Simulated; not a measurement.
Crystal: CaHI.

```
I Ca H
1.0
     4.07100    0.00000    0.00000
     0.00000    4.07100    0.00000
     0.00000    0.00000    8.94100
I Ca H
2 2 2
Direct
  0.50000 0.00000 0.32500
  0.00000 0.50000 0.67500
  0.50000 0.00000 0.84000
  0.00000 0.50000 0.16000
  0.50000 0.50000 0.00000
  0.00000 0.00000 0.00000
```

Base run:

| Quantity | Value |
| --- | --- |
| Program | unnamed code |
| Functional | PBEsol |
| Potentials or basis | all-electron LAPW, scalar-relativistic |
| Cutoff | 139 eV |
| Density cutoff | 556 eV |
| Basis error allowed | 0.002 eV/atom |
| k mesh | 7 × 7 × 3 |
| Occupations | fermi-dirac, width 0.05 eV |
| Spin | no spin polarisation |

Its results: band gap on the k mesh 3.25 eV, indirect (least direct gap 3.28 eV); pressure -2.8 GPa; largest force 0.855 eV/Å.

Q: The run is repeated on the same cell with these changes: functional from PBEsol to LDA. What comes out?

A: Band gap on the k mesh 3.18 eV, indirect (least direct gap 3.21 eV); pressure -4.2 GPa; largest force 0.826 eV/Å.

LDA binds more tightly than PBEsol, so the same cell stands under less pressure.

Caveats: spin-orbit coupling is left out, which moves the levels of the heavy elements.

Not every run made on this cell is shown here.

Wall times with 6 atoms in the input: LDA band structure, 16 s; PBEsol band structure, 19 s. They ran on 4 threads of Intel Xeon at 2.5 GHz (Skylake/Cascade Lake). The times give a sense of scale, and aren't a controlled comparison. The hosts were shared, so the times are rough. The program was a development build.
